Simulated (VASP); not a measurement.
# HfS₂: options of its dispersion term

HfS₂, P-3m1 (no. 164), 3 atoms in the cell. PBE with TS with self-consistent screening; PAW potentials Hf_pv, S (PBE set). VASP 6.6.1.

Wanted: energy within 2 meV/atom; pressure within 0.1 GPa.

POSCAR:
```
HfS2
1.0
    3.6396641800      0.0000000000      0.0000000000
   -1.8198320900      3.1520416411      0.0000000000
    0.0000000000      0.0000000000      6.0555624700
Hf S
1 2
Direct
    0.0000000000      0.0000000000      0.0000000000
    0.3333333333      0.6666666667      0.2360479500
    0.6666666667      0.3333333333      0.7639520500
```

## Self-consistent screening

| Self-consistent screening | Energy less reference (meV/atom) | Pressure (GPa) | SCF iterations | Time (s) |
|---|---|---|---|---|
| default | 0.0 | -0.11 | 15 | 22 |
| SCSRAD = 30 | 0.3 | -0.12 | 15 | 19 |
| SCSRAD = 60 | 0.0 | -0.11 | 15 | 19 |
| LSCALER0 = F | 112.0 | 1.44 | 15 | 22 |

Chosen: default; no other choice that stays within half of the tolerance saves 30 % of the time.

## The input

INCAR:
```
SYSTEM = HfS2
PREC = Accurate ; ENCUT = 520
EDIFF = 1E-7 ; ISMEAR = 0
SIGMA = 0.02 ; LREAL = .False.
LASPH = .True. ; ALGO = Normal
NELM = 100 ; ISIF = 2
LWAVE = .False. ; LCHARG = .False.
IVDW = 2 ; LVDWSCS = .True.
```

KPOINTS:
```
k-points
0
Gamma
  6 6 3
```

Commands:
```
cat potpaw_PBE.64/Hf_pv/POTCAR potpaw_PBE.64/S/POTCAR > POTCAR
mpirun -np 1 vasp_std > vasp.out
```

Limits: the k mesh, the cutoff and the smearing weren't tested, and some of these options change the model, not its accuracy.

The chosen input took VASP 6.6.1 22 s on 1 core (Intel Xeon 6975P-C (Granite Rapids)), a shared host.
